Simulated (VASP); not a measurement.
# GaAs (P6_3mc) in VASP: further runs

One crystal, GaAs, is run at these levels: vdW-DF-cx, vdW-DF2, optB86b-vdW; tasks: relaxation of cell and atoms.

Everything below comes from runs of VASP 6.6.1. Logs are shortened: lines on timing, memory, paths and dates and some standing lists are left out, and cuts for length are marked.

## (1) The structure

The structure is hexagonal, space group P6_3mc (No. 186). Conventional cell: a = 3.994 Å, b = 3.994 Å, c = 6.586 Å, α = 90.00°, β = 90.00°, γ = 120.00°. Around As (site symmetry 3m) lie 4 Ga at 2.45 to 2.46 Å. Ga (site symmetry 3m) has 4 As at 2.45 to 2.46 Å as nearest neighbours.

Measurements of this composition are mostly on another form, of space group No. 216.

## (2) Relaxation of cell and atoms, vdW-DF-cx

INCAR reads:

```
SYSTEM = GaAs
AGGAC = 0.0
ALGO = Normal
EDIFF = 1E-6
EDIFFG = -0.01
ENCUT = 600
GGA = CX
IBRION = 2
ISIF = 3
ISMEAR = -1
LASPH = .TRUE.
LCHARG = .FALSE.
LREAL = .FALSE.
LUSE_VDW = .TRUE.
LWAVE = .FALSE.
NELM = 80
NSW = 60
PREC = Accurate
SIGMA = 0.05
```

KPOINTS reads:

```
k-points
0
G
  8 8 4
  0 0 0
```

POSCAR reads:

```
GaAs
1.0
    3.9935904432      0.0000000000      0.0000000000
   -1.9967952216      3.4585507761      0.0000000000
    0.0000000000      0.0000000000      6.5861091900
As Ga
2 2
Direct
    0.6666666667      0.3333333333      0.8740159000
    0.3333333333      0.6666666667      0.3740159000
    0.6666666667      0.3333333333      0.4999841000
    0.3333333333      0.6666666667      0.9999841000
```

Potentials or basis: VASP PAW PBE potentials, release 64 (As, Ga_d).

Command:

```console
cat potpaw_PBE.64/As/POTCAR potpaw_PBE.64/Ga_d/POTCAR > POTCAR
mpirun -np 1 vasp_std > vasp.out
```

OUTCAR:

```text
SYSTEM = GaAs
   EDIFF = 1E-6
   EDIFFG = -0.01
   ENCUT = 600
   GGA = CX
   IBRION = 2
   ISIF = 3
   ISMEAR = -1
   LASPH = .TRUE.
   LREAL = .FALSE.
   NELM = 80
   NSW = 60
   PREC = Accurate

 ion  position               nearest neighbor table
   1  0.667  0.333  0.874-   4 2.45   4 2.45   4 2.45   3 2.46
   2  0.333  0.667  0.374-   3 2.45   3 2.45   3 2.45   4 2.46
   3  0.667  0.333  0.500-   2 2.45   2 2.45   2 2.45   1 2.46
   4  0.333  0.667  1.000-   1 2.45   1 2.45   1 2.45   2 2.46

  LATTYP: Found a hexagonal cell.
 ALAT       =     3.9935904432
 C/A-ratio  =     1.6491699096

  Lattice vectors:

 A1 = (   3.9935904432,   0.0000000000,   0.0000000000)
 A2 = (  -1.9967952216,   3.4585507761,   0.0000000000)
 A3 = (   0.0000000000,   0.0000000000,   6.5861091900)

Analysis of symmetry for initial positions (statically):
=====================================================================
 Subroutine PRICEL returns:
 Original cell was already a primitive cell.

 Routine SETGRP: Setting up the symmetry group for a
 hexagonal supercell.

 Subroutine GETGRP returns: Found 12 space group operations
 (whereof  6 operations were pure point group operations)
 out of a pool of 24 trial point group operations.

The static configuration has the point symmetry C_3v.
 The point group associated with its full space group is C_6v.

Analysis of symmetry for dynamics (positions and initial velocities):
=====================================================================
 Subroutine PRICEL returns:
 Original cell was already a primitive cell.

 Routine SETGRP: Setting up the symmetry group for a
 hexagonal supercell.

 Subroutine GETGRP returns: Found 12 space group operations
 (whereof  6 operations were pure point group operations)
 out of a pool of 24 trial point group operations.

The dynamic configuration has the point symmetry C_3v.
 The point group associated with its full space group is C_6v.

 Subroutine INISYM returns: Found 12 space group operations
 (whereof  6 operations are pure point group operations),
 and found     1 'primitive' translations

----------------------------------------------------------------------------------------

                                     Primitive cell

  volume of cell :      90.9676

  direct lattice vectors                    reciprocal lattice vectors
     3.993590443  0.000000000  0.000000000     0.250401240  0.144569223  0.000000000
    -1.996795222  3.458550776  0.000000000     0.000000000  0.289138447  0.000000000
     0.000000000  0.000000000  6.586109190     0.000000000  0.000000000  0.151834713

  length of vectors
     3.993590443  3.993590443  6.586109190     0.289138447  0.289138447  0.151834713

  position of ions in fractional coordinates (direct lattice)
     0.666666667  0.333333333  0.874015900
     0.333333333  0.666666667  0.374015900
     0.666666667  0.333333333  0.499984100
     0.333333333  0.666666667  0.999984100

  ion indices of the primitive-cell ions
   primitive index   ion index
                 1           1
                 2           2
                 3           3
                 4           4

----------------------------------------------------------------------------------------

 KPOINTS: k-points

Automatic generation of k-mesh.
 Grid dimensions read from file:
 generate k-points for:    8    8    4

 Generating k-lattice:

  Cartesian coordinates                     Fractional coordinates (reciprocal lattice)
     0.031300155  0.018071153  0.000000000     0.125000000  0.000000000  0.000000000
     0.000000000  0.036142306  0.000000000     0.000000000  0.125000000  0.000000000
     0.000000000  0.000000000  0.037958678     0.000000000  0.000000000  0.250000000

  Length of vectors
     0.036142306  0.036142306  0.037958678

  Shift w.r.t. Gamma in fractional coordinates (k-lattice)
     0.000000000  0.000000000  0.000000000

 Subroutine IBZKPT returns following result:
 ===========================================

 Found     30 irreducible k-points:

 Following reciprocal coordinates:
            Coordinates               Weight
  0.000000  0.000000  0.000000      1.000000
  0.125000  0.000000  0.000000      6.000000
  0.250000  0.000000  0.000000      6.000000
  0.375000  0.000000  0.000000      6.000000
  0.500000  0.000000  0.000000      3.000000
  0.125000  0.125000  0.000000      6.000000
[... 16 lines left out ...]
  0.250000  0.000000  0.500000      6.000000
  0.375000  0.000000  0.500000      6.000000
 [... further k-points ...]
   k-points           NKPTS =     30   k-points in BZ     NKDIM =     30   number of bands    NBANDS=     22
   number of dos      NEDOS =    301   number of ions     NIONS =      4
   total plane-waves  NPLWV =  55296
   dimension x,y,z NGX =    32 NGY =   32 NGZ =   54
   dimension x,y,z NGXF=    64 NGYF=   64 NGZF=  108
   ions per type =               2   2
   NGX,Y,Z   is equivalent  to a cutoff of  13.32, 13.32, 13.63 a.u.
   NGXF,Y,Z  is equivalent  to a cutoff of  26.64, 26.64, 27.26 a.u.
 SYSTEM =  GaAs
   PREC   = accura    normal or accurate (medium, high low for compatibility)
   ISTART =      0    job   : 0-new  1-cont  2-samecut
   ICHARG =      2    charge: 1-file 2-atom 10-const
   ISPIN  =      1    spin polarized calculation?
   LNONCOLLINEAR =      F non collinear calculations
   LSORBIT =      F    spin-orbit coupling
   LASPH  =      T    aspherical Exc in radial PAW
   ENCUT  =  600.0 eV  44.10 Ry    6.64 a.u.   7.98  7.98 13.15*2*pi/ulx,y,z
   NELM   =     80;   NELMIN=  2; NELMDL= -5     # of ELM steps
   EDIFF  = 0.1E-05   stopping-criterion for ELM
   LREAL  =      F    real-space projection
   EDIFFG = -.1E-01   stopping-criterion for IOM
   NSW    =     60    number of steps for IOM
   IBRION =      2    ionic relax: 0-MD 1-quasi-New 2-CG
   NFREE  =      1    steps in history (QN), initial steepest desc. (CG)
   ISIF   =      3    stress and relaxation
   ISYM   =      2    0-nonsym 1-usesym 2-fastsym
   POTIM  = 0.5000    time-step for ionic-motion
   TEBEG  =    0.0;   TEEND  =   0.0 temperature during run
   PSTRESS=    0.0 pullay stress
   NELECT =      36.0000    total number of electrons
   NUPDOWN=      -1.0000    fix difference up-down
   EMIN   =  10.00;   EMAX   =-10.00  energy-range for DOS
   EFERMI =   0.00;   METHOD = LEGACY
   ISMEAR =    -1;   SIGMA  =   0.05  broadening in eV -4-tet -1-fermi 0-gaus
   EFERMI_NEDOS =   21; number of points for ismear=-14 and -15
   IALGO  =     38    algorithm
   IMIX   =      4    mixing-type and parameters
     AMIX     =   0.40;   BMIX     =  1.00
     AMIX_MAG =   1.60;   BMIX_MAG =  1.00
  volume/ion in A,a.u.               =      22.74       153.47
  Fermi-wavevector in a.u.,A,eV,Ry     =   1.201933  2.271323 19.655549  1.444642
  Thomas-Fermi vector in A             =   2.337728
   LORBIT       =      0    0 simple, 1 ext, 2 COOP (PROOUT), +10 PAW based schemes
   GGA     = CX    functional components
   LHFCALC =     F    Hartree Fock is set to
   AEXX    =    0.0000 exact exchange contribution
   IVDW_NL    =     1    kernel type
   BPARAM     = 6.3000
   IVDW    =     0    specifies the selected vdW correction
   LEPSILON=     F    determine dielectric tensor
   LRPA    =     F    only Hartree local field effects (RPA)
 conjugate gradient relaxation of ions
 non-spin polarized calculation
  energy-cutoff  :      600.00
  volume of cell :       90.97
 maximum number of plane-waves:      3062
 NGX is ok and might be reduce to    32
   NGX = 15   NGY = 15   NGZ = 27

--------------------------------------- Ionic step        1  -------------------------------------------

 number of electron      35.9999993 magnetization

 Free energy of the ion-electron system (eV)
  ---------------------------------------------------
  ext. energy  EPLUGINS =         0.00000000
  ---------------------------------------------------
  free energy    TOTEN  =        -7.11046277 eV

  energy without entropy =       -7.11036458  energy(sigma->0) =       -7.11041367

------------------------ aborting loop because EDIFF is reached ----------------------------------------

  FORCE on cell =-STRESS in cart. coord.  units (eV):
  Direction    XX          YY          ZZ          XY          YZ          ZX
  --------------------------------------------------------------------------------------
  -------------------------------------------------------------------------------------
  Total        0.2523981      0.2523981      0.2387025      0.0000000      0.0000000      0.0000000
  in kB        4.4453911      4.4453911      4.2041759      0.0000000      0.0000000      0.0000000
  external PRESSURE =       4.3649861 kB  Pullay stress =       0.0000000 kB
[... 65 lines left out ...]
Total vdW correction in eV:      7.3053254

--------------------------------------- Ionic step        3  -------------------------------------------

 number of electron      35.9999991 magnetization

 Free energy of the ion-electron system (eV)
  ---------------------------------------------------
  ext. energy  EPLUGINS =         0.00000000
  ---------------------------------------------------
  free energy    TOTEN  =        -7.11131040 eV

  energy without entropy =       -7.11116397  energy(sigma->0) =       -7.11123719

 E-fermi :   4.0087     XC(G=0):  -9.6356

 val. band max:        3.8095866627   @ k =   0.0000   0.0000   0.0000
 cond. band min:       4.1687052670   @ k =   0.0000   0.0000   0.0000
 fundamental gap:      0.3591186043
 Fermi energy:         4.0086927222

 k-point     1 :       0.0000    0.0000    0.0000
  band No.  band energies     occupation
      1     -11.1969      2.00000
      2     -11.1238      2.00000
      3     -11.1201      2.00000
      4     -11.1201      2.00000
      5     -11.1081      2.00000
      6     -11.1081      2.00000
[... 574 lines left out ...]
      6     -11.0942      2.00000
[... 14 lines left out ...]
     21       7.0694      0.00000
     22       7.0694      0.00000

 [... further k-points ...]

------------------------ aborting loop because EDIFF is reached ----------------------------------------

  FORCE on cell =-STRESS in cart. coord.  units (eV):
  Direction    XX          YY          ZZ          XY          YZ          ZX
  --------------------------------------------------------------------------------------
  -------------------------------------------------------------------------------------
  Total        0.0096472      0.0096472      0.0379979      0.0000000     -0.0000000      0.0000000
  in kB        0.1687974      0.1687974      0.6648491      0.0000000     -0.0000000      0.0000000
  external PRESSURE =       0.3341480 kB  Pullay stress =       0.0000000 kB
[... 19 lines left out ...]
  FREE ENERGIE OF THE ION-ELECTRON SYSTEM (eV)
  ---------------------------------------------------
  free  energy   TOTEN  =        -7.1113104036 eV

  energy  without entropy=       -7.1111639704  energy(sigma->0) =       -7.11123719

Total vdW correction in eV:      7.3001325

 reached required accuracy - stopping structural energy minimisation
```

It took 5.5 min on 1 thread of Intel Xeon Platinum 8559C (Emerald Rapids), shared host; peak memory 0.54 GiB.

What came out:

| Item | Value |
| --- | --- |
| Free energy | -7.1113 eV |
| Relaxed volume | 22.89 Å³/atom |
| Relaxed cell | a = 4.003 Å, b = 4.003 Å, c = 6.600 Å, α = 90.00°, β = 90.00°, γ = 120.00° |
| Space group after relaxing (to 0.05 Å) | P6_3mc (No. 186) |
| Energy gained by relaxing | 0.2 meV/atom |
| Ionic steps | 3 |
| Pressure after relaxing | 0.0 GPa |
| Largest force after relaxing | 0.004 eV/Å |
| Band gap on the k mesh | 0.36 eV, direct |

Forces in eV/Å, atoms in the order of the input:
```
As   0.000  0.000 -0.004
As   0.000  0.000 -0.004
Ga   0.000  0.000  0.004
Ga   0.000  0.000  0.004
```

Step by step:
| step | energy change (eV) | largest force (eV/Å) | pressure (GPa) | volume (Å³) |
| --- | --- | --- | --- | --- |
| 1 | 0.0000 | 0.0182 | 0.44 | 90.97 |
| 2 | -0.0007 | 0.0027 | -0.16 | 91.79 |
| 3 | -0.0008 | 0.0042 | 0.03 | 91.57 |

Final structure:
```
CELL_PARAMETERS angstrom
4.00253 0.00000 0.00000
-2.00127 3.46629 0.00000
0.00000 0.00000 6.60005
ATOMIC_POSITIONS crystal
As 0.66667 0.33333 0.87392
As 0.33333 0.66667 0.37392
Ga 0.66667 0.33333 0.50008
Ga 0.33333 0.66667 0.00008
```

Caveat: the PAW data sets were made with another functional, which shifts forces and pressure a little. A k mesh can miss the band edges.

## (3) Relaxation of cell and atoms, vdW-DF2

INCAR reads:

```
SYSTEM = GaAs
PREC = Accurate
ENCUT = 600
EDIFF = 1E-6
ISMEAR = -1
SIGMA = 0.05
LREAL = .FALSE.
LASPH = .TRUE.
NELM = 100
ALGO = Normal
ISIF = 3
LWAVE = .FALSE.
LCHARG = .FALSE.
GGA = ML
LUSE_VDW = .TRUE.
AGGAC = 0.0
ZAB_VDW = -1.8867
IBRION = 2
NSW = 40
EDIFFG = -0.01
```

KPOINTS reads:

```
regular mesh
0
G
  8 8 4
  0 0 0
```

POSCAR is that of step 2.

Potentials or basis: VASP PAW PBE potentials, release 64 (As, Ga_d).

Command:

```console
cat potpaw_PBE.64/As/POTCAR potpaw_PBE.64/Ga_d/POTCAR > POTCAR
mpirun -np 1 vasp_std > vasp.out
```

Wall time 7.2 min (1 thread of Intel Xeon Platinum 8559C (Emerald Rapids), shared host); peak memory 0.55 GiB.

It converged, with:

| Property | Result |
| --- | --- |
| Free energy | -5.0996 eV |
| Relaxed volume | 26.03 Å³/atom |
| Relaxed cell | a = 4.175 Å, b = 4.175 Å, c = 6.899 Å, α = 90.00°, β = 90.00°, γ = 120.00° |
| Space group after relaxing (to 0.05 Å) | P6_3mc (No. 186) |
| Energy gained by relaxing | 75.9 meV/atom |
| Ionic steps | 6 |
| Pressure after relaxing | 0.0 GPa |
| Band gap on the k mesh | none (metal or under the smearing width) |

Forces on the atoms (eV/Å):
```
As   0.000  0.000  0.002
As   0.000  0.000  0.002
Ga   0.000  0.000 -0.002
Ga   0.000  0.000 -0.002
```

Step by step:
| step | energy change (eV) | largest force (eV/Å) | pressure (GPa) | volume (Å³) |
| --- | --- | --- | --- | --- |
| 1 | 0.0000 | 0.0451 | 8.44 | 90.97 |
| 2 | -0.2866 | 0.0220 | -1.39 | 107.67 |
| 3 | -0.3036 | 0.0089 | 0.01 | 103.98 |
| 4 | -0.3036 | 0.0108 | -0.07 | 104.25 |
| 5 | -0.3037 | 0.0023 | 0.12 | 104.10 |
| 6 | -0.3037 | 0.0022 | -0.05 | 104.13 |

Final structure:
```
As Ga
1.0
     4.17476    0.00000    0.00000
    -2.08738    3.61545    0.00000
     0.00000    0.00000    6.89862
As Ga
2 2
Direct
  0.66667 0.33333 0.87381
  0.33333 0.66667 0.37381
  0.66667 0.33333 0.50019
  0.33333 0.66667 0.00019
```

Levels at points of the mesh, in eV from the Fermi level:
```
           k point  band 15  band 16  band 17  band 18  band 19  band 20  band 21  band 22
(0.00, 0.00, 0.00)    -1.04    -0.89    -0.17    -0.02    -0.02     0.30     3.44     3.44
(0.50, 0.00, 0.00)    -3.44    -2.26    -1.97    -1.03     1.36     1.73     3.71     4.49
(0.00, 0.00, 0.50)    -0.59    -0.59    -0.59    -0.59     0.88     0.88     4.19     4.19
(0.50, 0.00, 0.50)    -1.90    -1.90    -1.74    -1.74     1.03     1.03     3.05     3.05
```

Caveat: the PAW data sets were made with another functional, which shifts forces and pressure a little; this crystal is a semiconductor, whose small gap the functional closes, so the metal is an error of the method.

## (4) Relaxation of cell and atoms, optB86b-vdW

INCAR reads:

```
SYSTEM = GaAs
PREC = Accurate ; ENCUT = 600
EDIFF = 1E-6 ; ISMEAR = -1
SIGMA = 0.05 ; LREAL = .FALSE.
LASPH = .TRUE. ; NELM = 80
ALGO = Fast ; ISIF = 3
LWAVE = .FALSE. ; LCHARG = .FALSE.
GGA = MK ; LUSE_VDW = .TRUE.
AGGAC = 0.0 ; PARAM1 = 0.1234
PARAM2 = 1.0 ; IBRION = 2
NSW = 40 ; EDIFFG = -0.005
```

KPOINTS is that of step 3.

POSCAR is that of step 3.

Command:

```console
cat potpaw_PBE.64/As/POTCAR potpaw_PBE.64/Ga_d/POTCAR > POTCAR
mpirun -np 1 vasp_std > vasp.out
```

It took 7.9 min on 1 thread of Intel Xeon Platinum 8559C (Emerald Rapids), shared host; peak memory 0.55 GiB.

The run converged. Its results:

| Item | Value |
| --- | --- |
| Free energy | -6.8349 eV |
| Relaxed volume | 23.23 Å³/atom |
| Relaxed cell | a = 4.021 Å, b = 4.021 Å, c = 6.636 Å, α = 90.00°, β = 90.00°, γ = 120.00° |
| Space group after relaxing (to 0.05 Å) | P6_3mc (No. 186) |
| Energy gained by relaxing | 2.2 meV/atom |
| Ionic steps | 9 |
| Pressure after relaxing | 0.0 GPa |
| Band gap on the k mesh | 0.23 eV, direct |

The path:
```tsv
step	energy change (eV)	largest force (eV/Å)	pressure (GPa)	volume (Å³)
1	0.0000	0.0213	1.52	90.97
2	-0.0071	0.0065	-0.51	93.83
3	-0.0088	0.0055	0.02	92.92
4	-0.0088	0.0026	-0.03	92.96
5	-0.0088	0.0020	0.11	92.90
6	-0.0088	0.0056	0.00	92.92
7	-0.0088	0.0034	0.01	92.92
8	-0.0088	0.0029	0.02	92.91
9	-0.0088	0.0010	0.01	92.92
```

Final structure:
```yaml
crystal:
  lattice:
    - [4.02086, 0.00000, 0.00000]
    - [-2.01043, 3.48217, 0.00000]
    - [0.00000, 0.00000, 6.63649]
  atoms:
    - { symbol: As, position: [0.66667, 0.33333, 0.87386] }
    - { symbol: As, position: [0.33333, 0.66667, 0.37386] }
    - { symbol: Ga, position: [0.66667, 0.33333, 0.50014] }
    - { symbol: Ga, position: [0.33333, 0.66667, 0.00014] }
```

Levels at points of the mesh, in eV from the valence-band top:
| k point | band 14 | band 15 | band 16 | band 17 | band 18 | band 19 | band 20 | band 21 | band 22 |
| --- | --- | --- | --- | --- | --- | --- | --- | --- | --- |
| (0.00, 0.00, 0.00) | -1.21 | -1.21 | -0.20 | 0.00 | 0.00 | 0.23 | 0.62 | 3.44 | 3.44 |
| (0.50, 0.00, 0.00) | -5.80 | -4.02 | -2.65 | -2.36 | -1.19 | 1.30 | 2.17 | 3.74 | 4.51 |
| (0.00, 0.00, 0.50) | -4.26 | -0.69 | -0.69 | -0.69 | -0.69 | 1.32 | 1.32 | 4.25 | 4.25 |
| (0.50, 0.00, 0.50) | -6.66 | -2.17 | -2.17 | -2.04 | -2.04 | 1.21 | 1.21 | 2.92 | 2.92 |

Caveat: the PAW data sets were made with another functional, which shifts forces and pressure a little.

## (5) For comparison

An earlier run on the cell as given: functional PBEsol; potentials or basis VASP PAW PBE potentials, release 64 (As, Ga_d); cutoff 520 eV; k mesh 8 × 8 × 4; occupations fermi-dirac, width 0.05 eV; no spin polarisation.

- Pressure: -0.2 GPa
- Largest force: 0.007 eV/Å
- Band gap on the k mesh: 0.41 eV, direct

## (6) Overview

```tsv
task	level	cell	cutoff (eV)	ladder	gap on the mesh (eV)	pressure (GPa)	relaxed volume (Å³/atom)
relaxation of cell and atoms	vdW-DF-cx	relaxed	600	-	0.36	0.0	22.89
relaxation of cell and atoms	vdW-DF2	relaxed	600	-	none	0.0	26.03
relaxation of cell and atoms	optB86b-vdW	relaxed	600	-	0.23	0.0	23.23
single point	PBEsol	as given	520	free	0.41	-0.2	-
```

Alike in all rows: potentials or basis VASP PAW PBE potentials, release 64 (As, Ga_d); no spin polarisation; k mesh 8 × 8 × 4; smearing fermi-dirac 0.05 eV.

Caveats: the PAW data sets were made with another functional, which shifts forces and pressure a little; this crystal is a semiconductor, whose small gap the functional closes, so the metal is an error of the method (some runs).

Absolute energies hang on the potentials; compare differences alone.
